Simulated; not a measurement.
Zn on a Ga site in GaAs

Computed with DFT LDA, scalar-relativistic, plane waves, PAW. (420 eV cutoff, 1×1×1 k-mesh, Gaussian smearing of 0.02 eV, collinear spin in charge 0 alone)

Host crystal, relaxed:

```
Ga As
1.0
     0.00000    2.80169    2.80169
     2.80169    0.00000    2.80169
     2.80169    2.80169    0.00000
Ga As
1 1
Direct
  0.00000 0.00000 0.00000
  0.75000 0.75000 0.75000
```

Supercell of 32 atoms, rows in host cell vectors: 1 1 -3; -3 1 1; 1 1 1. Atoms relax at the host's cell from a start displaced at random by 0.06 Å near the defect, so other minima may exist. The cell is small, so energies carry finite-size errors of tenths of an eV. The zone centre alone is far too coarse a mesh for this cell, so the numbers show that error and aren't the defect's converged properties. The host's Kohn–Sham gap is 0.49 eV.

Defect: Zn on a Ga site, charge -1.

Command:

```bash
dft run input.yaml --threads 4 --pin off --max-ram 8192MiB --backend cpu --events-out ev --progress --plain --runs-dir out
```

The input:

```yaml
crystal:
  lattice:
    - [-5.6033815718, -5.6033815718, 5.6033815718]
    - [5.6033815718, -5.6033815718, -5.6033815718]
    - [5.6033815718, 5.6033815718, 5.6033815718]
  atoms:
    - { symbol: Zn, position: [0.2553423801, 0.7544632202, 0.004098962] }
    - { symbol: Ga, position: [0.0001733939, 0.7510055749, 0.2478924429] }
    - { symbol: Ga, position: [0.4980674822, 0.498924379, 0.0005193189] }
    - { symbol: Ga, position: [0.2516818028, 0.4986894668, 0.2471350052] }
    - { symbol: Ga, position: [0.0048400903, 0.5038735051, 0.5012934364] }
    - { symbol: Ga, position: [0.7514619508, 0.750729775, 0.5009232059] }
    - { symbol: Ga, position: [0.4980834787, 0.7510277885, 0.7487359239] }
    - { symbol: Ga, position: [0.0001766567, -0.0014126711, 0.0005324223] }
    - { symbol: Ga, position: [0.7515385834, 0.2514313469, 0.0003669669] }
    - { symbol: Ga, position: [0.5037574677, 0.249452795, 0.2523361278] }
    - { symbol: Ga, position: [0.2510170669, 0.2504632938, 0.5000170608] }
    - { symbol: Ga, position: [0.0049006014, 0.2518925165, 0.753541243] }
    - { symbol: Ga, position: [0.7521584216, 0.5030308294, 0.7525748861] }
    - { symbol: Ga, position: [0.7497888035, 0.0023234239, 0.2519894921] }
    - { symbol: Ga, position: [0.5037336475, 0.0026823798, 0.4991505162] }
    - { symbol: Ga, position: [0.2515462299, -0.0025729756, 0.7480107517] }
    - { symbol: As, position: [0.2473159843, 0.7509231334, 0.7514978981] }
    - { symbol: As, position: [-0.0040819083, 0.746829649, -0.0048573877] }
    - { symbol: As, position: [0.4978053783, 0.501357992, 0.7511268805] }
    - { symbol: As, position: [0.2500263819, 0.5050110468, 0.0016916909] }
    - { symbol: As, position: [-0.000109933, 0.5011115657, 0.2494466628] }
    - { symbol: As, position: [0.7475141763, 0.7506851393, 0.2502498921] }
    - { symbol: As, position: [0.4988904866, 0.7506514635, 0.4993185358] }
    - { symbol: As, position: [-0.0001129039, -0.0002088699, 0.7507571311] }
    - { symbol: As, position: [0.7508352, 0.2519610517, 0.7514478549] }
    - { symbol: As, position: [0.4987477917, 0.2492728426, 0.0003210355] }
    - { symbol: As, position: [0.2498644279, 0.2496256131, 0.250488103] }
    - { symbol: As, position: [-9.1783e-06, 0.2518920278, 0.5016095216] }
    - { symbol: As, position: [0.7508633931, 0.5017329091, 0.5016503141] }
    - { symbol: As, position: [0.7475532372, 0.000649029, 0.0006007646] }
    - { symbol: As, position: [0.4978060812, 0.003763131, 0.253429466] }
    - { symbol: As, position: [0.249799741, 0.0008003301, 0.4992305674] }
  host:
    lattice:
      - [0.0, 2.8016907859, 2.8016907859]
      - [2.8016907859, 0.0, 2.8016907859]
      - [2.8016907859, 2.8016907859, 0.0]
    atoms:
      - { symbol: Ga, position: [0.0, 0.0, 0.0] }
      - { symbol: As, position: [0.75, 0.75, 0.75] }
total_charge: -1
basis:
  ecutwfc: 420
  xc_grid: 2
kpoints:
  mp_grid: { grid: [1, 1, 1], shift: [0.0, 0.0, 0.0] }
hamiltonian:
  xc: lda
scf:
  occupations: { method: gaussian, width: 0.02 }
output:
  forces: true
  stress: false
  eigenvalues: true
  charged_corrections:
    defect_position: [0.25, 0.75, 0.0]
    epsilon: [[15.8256, 0.0, 0.0], [0.0, 15.8256, 0.0], [0.0, 0.0, 15.8256]]
relax:
  adjacent_minimum: "off"
  f_tol: 0.025
  max_steps: 45
```

From the output:

```
Warning: RAYON_NUM_THREADS=4 ignored (pool sized by the plan → 4); use --threads N
Crystal: 32 atoms, lattice volume = 703.737 Å³
Basis set: ecut = 420 eV, 13811 PW (Γ), exchange–correlation on 144×144×144 points (8 copies of the dense FFT grid, shifted against one another)
Bands: 269, of which v1, the nominal top of the filled ones, is band 224 counted from 1 (223 counted from 0)
Symmetry: 1 space group operations
Space group: P1 (ITA 1), of the structure as read, at distance tolerance 8.9e-5 Å
k-points: 1
relax step   1: F+E_penalty+E_count = -135226.18023740 eV  Δ(F+E_penalty+E_count) = +0.000e0 eV  max|allowed force component| = 5.800e-1 eV/Å  Δτ_max = 0.0000 Å
relax step   2: F+E_penalty+E_count = -135226.25736234 eV  Δ(F+E_penalty+E_count) = -7.712e-2 eV  max|allowed force component| = 1.174e-1 eV/Å  Δτ_max = 0.0444 Å
relax step   3: F+E_penalty+E_count = -135226.26438608 eV  Δ(F+E_penalty+E_count) = -7.024e-3 eV  max|allowed force component| = 3.258e-3 eV/Å  Δτ_max = 0.0198 Å
relax step   4: F+E_penalty+E_count = -135226.26438637 eV  Δ(F+E_penalty+E_count) = -2.874e-7 eV  max|allowed force component| = 3.255e-3 eV/Å  Δτ_max = 0.0000 Å
SCF converged after 3 iterations
Free energy (F): -135226.264386 eV
E sigma→0 (E₀):  -135226.264386 eV
Fermi energy:    8.580485 eV
```

The relaxation gained 0.08 eV in 4 steps. Time: 18 s on 4 threads of Intel(R) Xeon(R) Processor @ 2.70GHz, on a shared host, peak memory 0.94 GiB.